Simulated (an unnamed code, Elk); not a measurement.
**YAu: a sweep of one setting**

```yaml
crystal:
  lattice:
    - [3.55900, 0.00000, 0.00000]
    - [0.00000, 3.55900, 0.00000]
    - [0.00000, 0.00000, 3.55900]
  atoms:
    - { symbol: Y, position: [0.50000, 0.50000, 0.50000] }
    - { symbol: Au, position: [0.00000, 0.00000, 0.00000] }
```

Atom numbers follow the list: Y1, Au2.

The cell is COD entry 1510318, as deposited and not checked against the literature; nothing was relaxed.

Spin–orbit coupling is left out, though it moves levels of the heavy atoms by tenths of an eV or more.

Sphere radii of the base run: Y 2.59, Au 2.79 bohr.

These are results of Elk 11.2.3 with local patches, DFT, PBE, all-electron APW+lo, Dirac cores, scalar-relativistic bands, not measurements.

Sampling and basis: a Γ-centred 9×9×9 k mesh, Fermi–Dirac smearing of 0.0816 eV, R·Kmax = 8 on the mean sphere radius, lmax = 10, no spin polarisation; the unnamed code's LAPW agrees with Elk's plain run of this crystal in finding no gap (where the two part, Elk's levels and gaps are left out). One setting is then changed at a time.

```csv
basis extension,free energy less the base's (meV/atom),Y1 1s below the Fermi level (eV),charge in the sphere of Y1 (e),loops,basis size at Γ
as above (base),0.0,16855.32,36.766,19,198
nxlo = 1,-2.5,16855.32,36.766,19,214
conduction local orbitals added,?,16855.32,36.766,19,319
nxoapwlo = 1 (LAPW in place of APW),16.6,16855.37,36.765,19,198
nxlo = 2 with conduction local orbitals,?,16855.32,36.766,19,355
linearisation energies follow the Fermi level,0.0,16855.32,36.766,19,198
```

Problem. What belongs in the row "conduction local orbitals added", column "free energy less the base's (meV/atom)"?

Solution. -2.0.

Problem. Fill in "free energy less the base's (meV/atom)" for the row "nxlo = 2 with conduction local orbitals".

Solution. -4.0.

Wall-clock times with 2 atoms in the input: unnamed code, 33 s, on one thread of Arm Neoverse N1 or Arm Neoverse V1 (where recorded). The times give a sense of scale. Some hosts were shared, and the unnamed code was a development build.
